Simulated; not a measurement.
# NbRu (P4/mmm): relaxation of cell and atoms with BLYP+D3(BJ)

Aim: the relaxation of cell and atoms of NbRu with BLYP+D3(BJ).

Everything below comes from runs of the program. Logs are shortened: lines on timing, memory, paths and dates and some standing lists are left out, and cuts for length are marked.

### Step 1. The structure

Symmetry: P4/mmm, No. 123, tetragonal system. Conventional cell: a = 3.000 Å, b = 3.000 Å, c = 3.380 Å, α = 90.00°, β = 90.00°, γ = 90.00°. Ru (site symmetry 4/mmm) is surrounded by 8 Nb at 2.71 Å and 4 Ru at 3.00 Å. Around Nb (site symmetry 4/mmm) lie 8 Ru at 2.71 Å and 4 Nb at 3.00 Å.

### Step 2. Relaxation of cell and atoms, BLYP+D3(BJ)

Input file input.yaml:

```yaml
crystal:
  lattice:
    - [3.0, 0.0, 0.0]
    - [0.0, 3.0, 0.0]
    - [0.0, 0.0, 3.38]
  atoms:
    - { symbol: Ru, position: [0.5, 0.5, 0.5] }
    - { symbol: Nb, position: [0.0, 0.0, 0.0] }
hamiltonian:
  xc: blyp
  pseudopotentials: { kind: paw }
  dispersion: d3bj
kpoints:
  mp_grid: { grid: [9, 9, 8] }
scf:
  occupations: { method: fermi_dirac, width: 0.05 }
output:
  forces: true
  stress: true
  eigenvalues: true
relax:
  f_tol: 0.01
  max_steps: 40
  cell: { stress_tol: 0.05 }
```

Potentials or basis: built-in PAW.

Started as:

```
dft run input.yaml --threads 2 --pin off --max-ram 5632MiB --backend cpu --events-out ev --progress --plain --runs-dir out
```

Log:

```text
Warning: RAYON_NUM_THREADS=2 ignored (pool sized by the plan → 2); use --threads N
Engine: dft, x86_64-unknown-linux-gnu
Pseudopotentials: kind: paw
Pseudopotential: Ru, paw, valence charge 16, recommended cutoff 420 eV (normal), Ru.paw
Pseudopotential: Nb, paw, valence charge 13, recommended cutoff 420 eV (normal), Nb.paw
Functional definition: BLYP
  parameter beta = 0.0042
  parameter a = 0.04918
  parameter b = 0.132
  parameter c = 0.2533
  parameter d = 0.349
  exchange = b88_x(beta = beta)
  correlation = lyp_c(a = a, b = b, c = c, d = d)
Crystal: 2 atoms, lattice volume = 30.420 Å³
Basis set: ecut = 420 eV, 595 PW (Γ), exchange–correlation on 48×48×48 points (8 copies of the dense FFT grid, shifted against one another)
Bands: 19, of which v1, the nominal top of the filled ones, is band 15 counted from 1 (14 counted from 0)
Symmetry: 16 space group operations
Space group: P4/mmm (ITA 123), of the structure as read, at distance tolerance 3.1e-5 Å
k-points: 75 of 648
Non-local potential: Ru, projectors of the file, l = 0: 3, l = 1: 2, l = 2: 2, l = 3: 1
Non-local potential: Nb, projectors of the file, l = 0: 3, l = 1: 2, l = 2: 2, l = 3: 1
PAW form: soft (Blöchl's): semilocal exchange-correlation on the pseudo side does not see the compensation charge
PAW frozen core: Ru, regenerated for the run's functional, and the local potential with it (the file was generated under x = pbe(κ = 0.804, μ = 0.2195149727645171), c = pbe(β = 0.06672455060314922))
PAW frozen core: Nb, regenerated for the run's functional, and the local potential with it (the file was generated under x = pbe(κ = 0.804, μ = 0.2195149727645171), c = pbe(β = 0.06672455060314922))
PAW one-centre angular grid: Ru, 590 points (default); XC on 64 Gauss nodes
PAW one-centre angular grid: Nb, 590 points (default); XC on 64 Gauss nodes
Initial density: superposition of atomic densities (neutral atoms: chi_scale 0, normalization atom), corrected by the library's trained network
Initial wavefunctions: pseudopotential atomic-orbital guess
Functional: x = b88, c = lyp
SCF iter   1: F=—  HF=-10461.137906 eV  |F-HF|=—  |Δ(HF+E_count)|=         —  Δρ=2.03e-2  dr2=1.81e-1  ethr=1.77e-3  ⟨swp⟩=5.1  Hψ=5973  notcnv=0
preconditioner: auto → none  [metal: Δε(μ)=0.008 eV  Ē_g=5.207 eV  σ=0.050 eV  W_gap=0.04  n_scr=6 (ndim 8)  ℏωp=24.3 eV  f_vac=0.000  D(μ)=3.44/eV (n_scr^D=40)  sad-step TF]
SCF iter   2: F=—  HF=-10461.123755 eV  |F-HF|=—  |Δ(HF+E_count)|=   1.42e-2  Δρ=1.27e-2  dr2=8.08e-2  ethr=6.25e-4  ⟨swp⟩=1.9  Hψ=2206  notcnv=0  defer=1
SCF iter   3: F=—  HF=-10461.114557 eV  |F-HF|=—  |Δ(HF+E_count)|=   9.20e-3  Δρ=2.03e-3  dr2=1.78e-3  ethr=2.79e-4  ⟨swp⟩=2.0  Hψ=1730  notcnv=0  defer=1
SCF iter   4: F=—  HF=-10461.114386 eV  |F-HF|=—  |Δ(HF+E_count)|=   1.70e-4  Δρ=3.22e-4  dr2=2.67e-5  ethr=6.13e-6  ⟨swp⟩=2.3  Hψ=2170  notcnv=0  defer=1
SCF iter   5: F=—  HF=-10461.114398 eV  |F-HF|=—  |Δ(HF+E_count)|=   1.18e-5  Δρ=1.10e-4  dr2=2.36e-6  ethr=9.22e-8  ⟨swp⟩=2.1  Hψ=2250  notcnv=0  defer=1
SCF iter   6: F=-10461.114399 eV  HF=-10461.114399 eV  |F-HF|=1.95e-8  |Δ(HF+E_count)|=   7.46e-7  Δρ=2.05e-5  dr2=7.68e-8  ethr=3.45e-10  ⟨swp⟩=3.1  Hψ=6044  notcnv=0
the search or the solves at the SCF's close seem to have found levels that the self-consistency loop had missed (the run counts 1). By its estimate they hold under 1e-12 electrons; where the run keeps them, the occupations were computed again with them
SCF 1 converged in 6 iterations: F = -10461.114399 eV  dr2 = 7.68e-8
relax step   1: F+E_penalty+E_count = -10461.11439888 eV  Δ(F+E_penalty+E_count) = +0.000e0 eV  max|allowed force component| = 2.367e-29 eV/Å  Δτ_max = 0.0000 Å  P = +4.590 GPa  Ω = 30.420 Å³  (6 SCF iters, dr2 threshold 1.00e-7 eV, accepted)
Crystal: 2 atoms, lattice volume = 31.908 Å³
Basis set: ecut = 420 eV, 643 PW (Γ), exchange–correlation on 48×48×48 points (8 copies of the dense FFT grid, shifted against one another)
[... 30 lines left out ...]
SCF iter   2: F=—  HF=-10461.122284 eV  |F-HF|=—  |Δ(HF+E_count)|=   2.79e-6  Δρ=5.71e-5  dr2=1.62e-6  ethr=4.12e-8  ⟨swp⟩=1.0  Hψ=1425  notcnv=0
iter 3 did not close the SCF: its close was put off for the readings that it lacked (scf_convergence_deferred on its scf_iter line)
SCF iter   3: F=-10461.122284 eV  HF=-10461.122284 eV  |F-HF|=4.82e-8  |Δ(HF+E_count)|=   1.53e-7  Δρ=1.19e-5  dr2=6.01e-8  ethr=5.60e-9  ⟨swp⟩=1.0  Hψ=1426  notcnv=0
iter 4 did not close the SCF: its close was put off for the readings that it lacked (scf_convergence_deferred on its scf_iter line)
SCF iter   4: F=-10461.122284 eV  HF=-10461.122284 eV  |F-HF|=1.58e-10  |Δ(HF+E_count)|=   6.40e-9  Δρ=2.79e-6  dr2=1.63e-9  ethr=2.07e-10  ⟨swp⟩=2.6  Hψ=2299  notcnv=0
iter 5 did not close the SCF: its close was put off for the readings that it lacked (scf_convergence_deferred on its scf_iter line)
SCF iter   5: F=-10461.122284 eV  HF=-10461.122284 eV  |F-HF|=4.55e-11  |Δ(HF+E_count)|=  4.69e-10  Δρ=7.68e-7  dr2=8.48e-11  ethr=5.61e-12  ⟨swp⟩=2.1  Hψ=2256  notcnv=0
SCF iter   6: F=-10461.122284 eV  HF=-10461.122284 eV  |F-HF|=1.82e-12  |Δ(HF+E_count)|=  8.00e-11  Δρ=1.07e-7  dr2=2.53e-12  ethr=1.00e-12  ⟨swp⟩=1.0  Hψ=3325  notcnv=0
SCF 4 converged in 6 iterations: F = -10461.122284 eV  dr2 = 2.53e-12
relax step   4: F+E_penalty+E_count = -10461.12228420 eV  Δ(F+E_penalty+E_count) = -2.907e-5 eV  max|allowed force component| = 1.077e-28 eV/Å  Δτ_max = 0.0000 Å  P = -0.010 GPa  Ω = 30.974 Å³  energy of the carried Pulay correction = -1.316e-4 eV  (6 SCF iters, dr2 threshold 1.76e-7 eV, accepted)
Initial wavefunctions: pseudopotential atomic-orbital guess (no wavefunctions were taken with the density)
iter 1 solved again at ethr=3.73e-8 eV; its pass at ethr=3.10e-3 eV (dr2=1.08e-5 eV) is discarded
SCF iter   1: F=—  HF=-10461.122409 eV  |F-HF|=—  |Δ(HF+E_count)|=         —  Δρ=5.38e-5  dr2=4.80e-8  ethr=3.73e-8  ⟨swp⟩=3.0  Hψ=10251  notcnv=0
preconditioner: auto → none  [metal: Δε(μ)=0.009 eV  Ē_g=5.092 eV  σ=0.050 eV  W_gap=0.04  n_scr=6 (ndim 8)  ℏωp=24.1 eV  f_vac=0.000  D(μ)=3.33/eV (n_scr^D=40)]
SCF iter   2: F=—  HF=-10461.122416 eV  |F-HF|=—  |Δ(HF+E_count)|=   6.86e-6  Δρ=2.69e-5  dr2=1.16e-8  ethr=1.66e-10  ⟨swp⟩=2.1  Hψ=2417  notcnv=0
SCF iter   3: F=—  HF=-10461.122417 eV  |F-HF|=—  |Δ(HF+E_count)|=   1.38e-6  Δρ=1.62e-6  dr2=4.62e-10  ethr=4.00e-11  ⟨swp⟩=2.0  Hψ=1894  notcnv=0
iter 4 did not close the SCF: its close was put off for the readings that it lacked (scf_convergence_deferred on its scf_iter line)
SCF iter   4: F=-10461.122417 eV  HF=-10461.122417 eV  |F-HF|=4.37e-11  |Δ(HF+E_count)|=   2.06e-9  Δρ=2.57e-7  dr2=4.14e-12  ethr=1.59e-12  ⟨swp⟩=2.9  Hψ=2582  notcnv=0
iter 5 did not close the SCF: its close was put off for the readings that it lacked (scf_convergence_deferred on its scf_iter line)
SCF iter   5: F=-10461.122417 eV  HF=-10461.122417 eV  |F-HF|=0.00e0  |Δ(HF+E_count)|=  4.37e-11  Δρ=6.14e-8  dr2=2.72e-13  ethr=1.00e-12  ⟨swp⟩=1.0  Hψ=1425  notcnv=0
iter 6 did not close the SCF: its close was put off for the readings that it lacked (scf_convergence_deferred on its scf_iter line)
SCF iter   6: F=-10461.122417 eV  HF=-10461.122417 eV  |F-HF|=0.00e0  |Δ(HF+E_count)|=    0.00e0  Δρ=1.23e-8  dr2=3.37e-14  ethr=1.00e-12  ⟨swp⟩=1.0  Hψ=1425  notcnv=0
iter 7 did not close the SCF: its close was put off for the readings that it lacked (scf_convergence_deferred on its scf_iter line)
SCF iter   7: F=-10461.122417 eV  HF=-10461.122417 eV  |F-HF|=1.82e-12  |Δ(HF+E_count)|=  1.82e-12  Δρ=4.03e-9  dr2=3.90e-15  ethr=1.00e-12  ⟨swp⟩=1.0  Hψ=1425  notcnv=0
SCF iter   8: F=-10461.122417 eV  HF=-10461.122417 eV  |F-HF|=0.00e0  |Δ(HF+E_count)|=  1.82e-12  Δρ=4.65e-10  dr2=5.64e-17  ethr=1.00e-12  ⟨swp⟩=2.0  Hψ=4185  notcnv=0
SCF 5 converged in 8 iterations: F = -10461.122417 eV  dr2 = 5.64e-17
relax step   5: F+E_penalty+E_count = -10461.12241730 eV  Δ(F+E_penalty+E_count) = -1.331e-4 eV  max|allowed force component| = 4.181e-29 eV/Å  Δτ_max = 0.0000 Å  P = -0.009 GPa  Ω = 30.974 Å³  stress off target by 2.04e-2 GPa  SCF on the basis re-selected at this cell (its energy is not comparable with the rows above)  (8 SCF iters)
basis re-selected at this cell: Δ(F+E_penalty+E_count) = -1.331e-4 eV, ΔP = +0.001 GPa vs the last step (what re-selecting the basis moved, of the pressure what is left beyond the Pulay correction that the steps carried, after the strain that the cell walked since its last selection, with what the two solves' SCF thresholds leave and, on support functions, any second-order correction that the steps lacked; it is no measure of the basis error at this ecutwfc). This SCF's stress stands 2.04e-2 GPa from its target on what of the cell is left free (relax.cell.stress_tol is 5.00e-2 GPa) and its largest allowed force component is 4.18e-29 eV/Å (relax.f_tol is 1.00e-2 eV/Å): within both
SCF converged after 8 iterations
Free energy (F): -10461.122417 eV
Harris-Foulkes:  -10461.122417 eV  (|F-HF|=0.00e0)
Internal energy: -10461.096721 eV  (E = F + TS)
E sigma→0 (E₀):  -10461.109569 eV
Entropy (-TS):   -0.025697 eV (-12.848 meV/atom)
Fermi energy:    21.801676 eV
--- Per-component energies (eV) ---
  E_band       = -110.034227
  E_kinetic    = 914.516928
  E_local      = -2042.359811  (includes V_loc(G=0)·N_el)
  E_nonlocal   = 463.389785
  E_hartree    = 664.523435
  E_xc         = -361.319709
  E_vxc        = -445.648088  (∫ρ·V_xc dr)
  E_paw        = -6568.093739  (= ΣΔE_a)
  E_vpaw       = -328.979703  (= ΣTr[D̂ρ^β])
  E_aug_tail   = -0.000208  (compensation charges beyond the density's cutoff)
  E_ewald      = -3528.673078
  E_disp       = -3.256201  (pairwise vdW)
  E_core_change = 0.175878  (= ΣΔE_core)
  E_smearing   = -0.025697  (= −TS)
  E_closure    = 0.000000  (closes the sum)
  Σ components = -10461.122417   (vs F -10461.122417, Δ=0.00e0)
--- Forces (eV/Å), atoms counted from 1 ---
  atom   1  Ru    -0.00000000    -0.00000000    -0.00000000
  atom   2  Nb     0.00000000     0.00000000     0.00000000
  max |Σ_I F_I| component: 6.78e-29 eV/Å
--- Stress (GPa, compression-positive) ---
       -0.002942      -0.000000       0.000000
       -0.000000      -0.002942      -0.000000
        0.000000      -0.000000      -0.020398
  P = ⅓ Tr σ = -0.0088 GPa (-0.088 kbar)
--- Band table (eV; the first three rows and the last of 75) ---
  k-point 0: bands = ["-51.0201", "-33.6317", "-21.0585", "-20.9624", "-20.9624", "-9.5950", "-9.4180", "-9.4180", "14.5309", "16.0762", "16.2992", "19.4267", "19.4267", "20.3607", "22.0519", "23.4075", "25.4203", "25.6059", "25.6059"]
  k-point 1: bands = ["-51.0196", "-33.6309", "-21.0622", "-20.9610", "-20.9610", "-9.6314", "-9.4196", "-9.4196", "14.8255", "16.2934", "16.4427", "19.4854", "19.4854", "20.4435", "21.7217", "23.3670", "24.9887", "24.9887", "25.2546"]
  k-point 2: bands = ["-51.0184", "-33.6290", "-21.0712", "-20.9577", "-20.9577", "-9.7183", "-9.4236", "-9.4236", "15.6405", "16.8581", "16.8609", "19.6664", "19.6664", "20.6657", "20.8878", "23.1477", "23.8036", "23.8036", "24.8388"]
  k-point 74: bands = ["-50.9912", "-33.5136", "-21.1073", "-21.1062", "-21.0679", "-9.9174", "-9.9143", "-9.7145", "18.1791", "18.3349", "18.6734", "19.0478", "19.2411", "19.3179", "21.4735", "22.3404", "24.7723", "25.6884", "29.7788"]
--- Relaxed structure (4 steps of the walk, 3 accepted, 1 SCFs on fresh bases) ---
  F+E_penalty+E_count = -10461.12241730 eV   max|allowed force component| = 4.181e-29 eV/Å   (the final SCF, on the basis selected at the relaxed cell)
  cell:  # Å, volume = 30.9739 Å³
    - [3.0251705255715615, -3.7017350643128557e-34, 0.0]
    - [-3.7017350643128557e-34, 3.0251705255715615, 0.0]
    - [0.0, 0.0, 3.3845127331027207]
  atoms:
    - { symbol: Ru, position: [0.49999999999999994, 0.49999999999999994, 0.5] }
    - { symbol: Nb, position: [6.269303204385532e-38, 2.507721281754213e-37, 0.0] }
```

Wall time 13 s (2 threads of Intel Xeon at 2.50GHz (Skylake/Cascade Lake), shared host); peak memory 0.39 GiB.

What came out:

```yaml
Free_energy: -10461.1224 eV
Relaxed_volume: 15.49 Å³/atom
Relaxed_cell: a = 3.025 Å, b = 3.025 Å, c = 3.385 Å, α = 90.00°, β = 90.00°, γ = 90.00°
Space_group_after_relaxing_to_0.05_Å: P4/mmm (No. 123)
Energy_gained_by_relaxing: 4.0 meV/atom
Ionic_steps: 4
Pressure_after_relaxing: 0.0 GPa
Band_gap_on_the_k_mesh: none (metal or under the smearing width)
```

Step by step:
| step | energy change (eV) | largest force (eV/Å) | volume (Å³) |
| --- | --- | --- | --- |
| 1 | 0.0000 | 0.0000 | 30.42 |
| 2 | -0.0079 | 0.0000 | 31.00 |
| 3 | -0.0079 | 0.0000 | 30.97 |
| 4 | -0.0080 | 0.0000 | 30.97 |

Final structure:
```
Ru Nb
1.0
     3.02517    0.00000    0.00000
     0.00000    3.02517    0.00000
     0.00000    0.00000    3.38451
Ru Nb
1 1
Direct
  0.50000 0.50000 0.50000
  0.00000 0.00000 0.00000
```

Caveat: the plane-wave basis is chosen anew once the cell has moved, so the energies of steps on either side of that aren't comparable; pairwise dispersion overbinds metals, which lowers pressure and volume; the PAW data sets come from PBE, with cores solved anew for the run's functional, which leaves a small shift of forces and pressure. Zero-point motion and thermal expansion aren't in these numbers.
